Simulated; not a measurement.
MgO: checking an input

System: MgO, an experimental structure (space group Fm-3m); the cell holds 2 atoms. Source: COD entry 9006459; the sample's temperature and pressure aren't taken into account, and it need not be the stable phase.

The calculation used DFT, LDA, PAW, plane waves, scalar-relativistic (development build ahead of 0.2.0).

```yaml
crystal:
  lattice:
    - [0.0, 2.12415, 2.12415]
    - [2.12415, 0.0, 2.12415]
    - [2.12415, 2.12415, 0.0]
  atoms:
    - { symbol: Mg, position: [0.0, 0.0, 0.0] }
    - { symbol: O, position: [0.5, 0.5, 0.5] }
hamiltonian:
  xc: lda
  pseudopotentials: { kind: paw }
basis:
  ecutwfc: 30
kpoints:
  mp_grid: { grid: [8, 8, 8] }
scf:
  occupations: { method: gaussian, width: 0.05 }
  lower_state_search: "off"
  max_iter: 100
output:
  forces: true
  stress: true
```

Gaps of semilocal functionals run low against measured ones.

Launched as:
```sh
dft run input.yaml --threads 2 --pin off --max-ram 5120MiB --backend cpu --events-out ev --progress --plain --runs-dir out
```

Machine: 2 threads of Arm Neoverse V2, with other jobs on the host.

Task: Does the program run this input?

Result: No, it refuses it: inconsistent input (basis.ecutwfc, kpoints): the smallest per-k basis holds n_pw = 6 plane waves (k-point 12, counted from 0 among those solved) but the deck needs at least 9 band(s) per channel, and no run solves more bands than the smallest per-k basis has plane waves [...]

Task: What has to change?

Result: The setting at fault is “cutoff 30 eV”: with Gaussian smearing of 0.05 eV and the automatic number of bands the same cell converges in 6 iterations, with a gap of 4.41 eV on the k-mesh.
